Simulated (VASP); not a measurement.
**TiRh under changes of volume**

One of the cells (15.254 Å³/atom); the others are scaled copies at fixed shape and fractional positions:

```
Rh Ti
1.0
     3.00779    0.00000    0.00000
     0.00000    3.00779    0.00000
     0.00000    0.00000    3.37219
Rh Ti
1 1
Direct
  0.00000 0.00000 0.00000
  0.50000 0.50000 0.50000
```

```yaml
Program: VASP 6.6.1
Functional: PBE
Potentials_or_basis: VASP PAW PBE potentials, release 64 (Rh_pv, Ti_sv)
Cutoff: 520 eV
k_mesh: 9 × 9 × 8
Occupations: fermi-dirac, width 0.05 eV
Spin: no spin polarisation
```

```tsv
volume (Å³/atom)	energy over the lowest point (meV/atom)	pressure (GPa)
14.057	?	?
14.356	14.89	9.0
14.656	2.22	4.5
15.254	0.00	-3.1
15.553	8.88	-6.4
15.852	23.53	-9.3
```

Question: What does the run at 14.057 Å³/atom give?

Answer: Energy over the lowest point 36.43 meV/atom; pressure 14.1 GPa.

Worked out: A Birch-Murnaghan fit of order 3 (a polynomial in V^(-2/3)) to the other rows has its minimum at 15.00 Å³/atom with B0 = V·E''(V) = 189 GPa and B' = 4.3 at fixed shape and positions, which overstates the stiffness. It gives 36.37 meV/atom at 14.057 Å³/atom, against the run's 36.43, and -dE/dV = 14.1 GPa, against 14.1.

Energies are extrapolated to zero smearing.

Cost: 6 timed runs behind this (PBE equation of state; inputs of 2 atoms) took 22 to 34 s of wall time each (median 27 s), on one MPI rank of Intel Xeon Platinum 8488C (Sapphire Rapids). Launch command: `mpirun -np 1 vasp_std > vasp.out`. The hosts were shared with other jobs.
